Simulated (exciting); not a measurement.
Something may be wrong with this exciting sodium calculation of SnS2 (Berndtite-2T).

The input input.xml:

```xml
<input>
  <title>SnS2</title>
  <structure speciespath="./" tshift="false">
    <crystal scale="1">
      <basevect>6.876713367513 0.000000000000 0.000000000000</basevect>
      <basevect>-3.438356683757 5.955408470864 0.000000000000</basevect>
      <basevect>0.000000000000 0.000000000000 11.088912899304</basevect>
    </crystal>
    <species speciesfile="Sn.xml" rmt="2.3">
      <atom coord="0.000000000000 0.000000000000 0.000000000000"/>
    </species>
    <species speciesfile="S.xml" rmt="1.9">
      <atom coord="0.666666666700 0.333333333300 0.750000000000"/>
      <atom coord="0.333333333300 0.666666666700 0.250000000000"/>
    </species>
  </structure>
  <groundstate do="fromscratch" ngridk="4 4 0" rgkmax="6.5" gmaxvr="14" lmaxapw="10" lmaxmat="10" lmaxvr="8" stype="Fermi Dirac" swidth="0.00036749" nempty="24" ValenceRelativity="iora*" epsengy="1e-05" epspot="1e-05" maxscl="60" outputlevel="normal">
    <libxc exchange="XC_GGA_X_B88" correlation="XC_GGA_C_P86"/>
    <spin spinorb="true"/>
  </groundstate>
  <properties>
    <bandstructure>
      <plot1d>
        <path steps="60">
          <point coord="0 0 0" label="G"/>
          <point coord="0.5 0 0" label="M"/>
          <point coord="0.3333333333 0.3333333333 0" label="K"/>
          <point coord="0 0 0" label="G"/>
          <point coord="0 0 0.5" label="A"/>
          <point coord="0.5 0 0.5" label="L"/>
          <point coord="0.3333333333 0.3333333333 0.5" label="H"/>
          <point coord="0 0 0.5" label="A" breakafter="true"/>
          <point coord="0.5 0 0.5" label="L"/>
          <point coord="0.5 0 0" label="M" breakafter="true"/>
          <point coord="0.3333333333 0.3333333333 0" label="K"/>
          <point coord="0.3333333333 0.3333333333 0.5" label="H"/>
        </path>
      </plot1d>
    </bandstructure>
    <TSvdW/>
  </properties>
</input>
```

Potentials or basis: all-electron LAPW+lo, shipped species files, valence relativity iora*.

Run with:

```sh
$ OMP_NUM_THREADS=1 exciting_smp
```

Output:

```text
Error(checkinput): components in <dir>/@ngridk < 1 :          4         4         0
specifiy either <dir>/@ngridk or <dir>/@autokpt or <dir>/@nktot
```

**Question.** Diagnose the run.

**Answer.** The input was rejected before any iteration. The input holds a flaw that was put in on purpose: zero in the k mesh (ngridk = [4, 4, 0]).

Time and hardware: the exciting run behind this (3 atoms in its input) lasted 0.01 s of wall time on one thread of Intel Xeon 6975P-C (Granite Rapids). The host was shared with other jobs.
